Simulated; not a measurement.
## How much do the gradients of BeF2 with Br replacing F depend on the method?

Cell: a supercell of BeF2 (space group I-43m) built from a structure deposited in the COD, with the ions relaxed around the defect (PBE).

Space group Cm (No. 8); a = 12.0629, b = 12.0629, c = 8.5297 Å.

| site | Wyckoff | site symmetry | x | y | z |
| --- | --- | --- | --- | --- | --- |
| Be1 | 4b | 1 | 0.3712 | 0.1272 | 0.9737 |
| Be2 | 4b | 1 | 0.3843 | 0.6256 | 0.4787 |
| Be3 | 4b | 1 | 0.1224 | 0.1553 | 0.5188 |
| Be4 | 4b | 1 | 0.6202 | 0.1225 | 0.0206 |
| Be9 | 4b | 1 | 0.2468 | 0.7657 | 0.2489 |
| Be10 | 4b | 1 | 0.2545 | 0.2885 | 0.7505 |
| Br | 2a | m | 0.1334 | 0.0000 | 0.6596 |
| F14 | 2a | m | 0.6272 | 0.0000 | 0.0814 |
| F15 | 4b | 1 | 0.5015 | 0.3196 | 0.4706 |
| F16 | 4b | 1 | 0.4991 | 0.8514 | 0.9671 |
| F17 | 2a | m | 0.3475 | 0.0000 | 0.9609 |
| F18 | 2a | m | 0.8929 | 0.0000 | 0.4423 |
| F21 | 4b | 1 | 0.3252 | 0.8285 | 0.1340 |
| F22 | 4b | 1 | 0.3368 | 0.3565 | 0.6475 |
| F23 | 4b | 1 | 0.3152 | 0.8101 | 0.8335 |
| F24 | 4b | 1 | 0.8114 | 0.8216 | 0.3476 |
| F25 | 4b | 1 | 0.1946 | 0.1497 | 0.3682 |
| F26 | 4b | 1 | 0.7007 | 0.1357 | 0.8777 |
| F27 | 4b | 1 | 0.6536 | 0.2049 | 0.1542 |
| F28 | 4b | 1 | 0.6619 | 0.7454 | 0.6362 |

One atom of each set is listed; the run and its k-mesh use a cell of 36 atoms with edges of 8.53, 8.53, 8.53 Å.

First run. All values are calculated (DFT, PBE, plane waves and PAW, scalar-relativistic, 420 eV cutoff, Γ-centred 2×2×2 k-points, Fermi–Dirac smearing 0.01 eV), not measured.

```json
{"site": "Be3", "V_zz (10²¹ V/m²)": "0.20", "η": "0.12"}
{"site": "Br", "V_zz (10²¹ V/m²)": "-19.78", "η": "0.92"}
{"site": "F14", "V_zz (10²¹ V/m²)": "10.52", "η": "0.21"}
{"site": "F15", "V_zz (10²¹ V/m²)": "10.15", "η": "0.33"}
{"site": "F16", "V_zz (10²¹ V/m²)": "11.25", "η": "0.12"}
{"site": "F17", "V_zz (10²¹ V/m²)": "11.81", "η": "0.07"}
{"site": "F21", "V_zz (10²¹ V/m²)": "11.69", "η": "0.06"}
{"site": "F22", "V_zz (10²¹ V/m²)": "10.89", "η": "0.17"}
{"site": "F23", "V_zz (10²¹ V/m²)": "11.70", "η": "0.07"}
{"site": "F24", "V_zz (10²¹ V/m²)": "11.69", "η": "0.03"}
{"site": "F25", "V_zz (10²¹ V/m²)": "10.46", "η": "0.27"}
{"site": "F26", "V_zz (10²¹ V/m²)": "11.13", "η": "0.13"}
{"site": "F27", "V_zz (10²¹ V/m²)": "11.15", "η": "0.13"}
{"site": "F28", "V_zz (10²¹ V/m²)": "10.93", "η": "0.16"}
```

Second run. The same atoms and settings, except that the functional is r2SCAN and the cutoff is 500 eV.

**Question.** Given the first result, estimate the second.

**Answer.** 

```
site    V_zz     η  change of V_zz
 Be3    0.22  0.09           +0.02
  Br  -18.22  0.92           +1.56
 F14   10.37  0.21           -0.15
 F15   10.03  0.33           -0.12
 F16   11.09  0.12           -0.16
 F17   11.66  0.07           -0.15
 F21   11.53  0.07           -0.16
 F22   10.74  0.17           -0.15
 F23   11.54  0.07           -0.16
 F24   11.52  0.03           -0.17
 F25   10.33  0.27           -0.13
 F26   10.96  0.13           -0.17
 F27   11.00  0.14           -0.15
 F28   10.79  0.16           -0.14
```

The largest change of V_zz is on Br, from -19.78 to -18.22. In per cent, |V_zz| changes by -8 on Br, -1 on F (all sites that start above 0.5). The table leaves out 6 of the 20 sites, with |V_zz| up to 11.37; their tensors move by 0.16 at most along any direction. The statements above cover all sites.

The defect repeats with the cell of 36 atoms, so it feels its images: sites between two images don't show the values beside a lone defect, and zeros or small values of η there can come from the images' arrangement. Be and F carry a gradient in the pure host already, so the values there aren't the defect's effect alone. The relaxation keeps the site symmetry m of the start, so the impurity can move only within its mirror plane; a start off the site could end lower.

Of two timed runs behind this (inputs of 36 atoms), the shorter needed 2.1 min of wall time and the longer 5.5 min, on one thread of Arm Neoverse V1. Launch command: `dft run input.yaml --threads 1 --pin off --max-ram 3072MiB --backend cpu --events-out ev --progress --plain --runs-dir out`. The machines were shared, so the times are rough. The program was a development build.
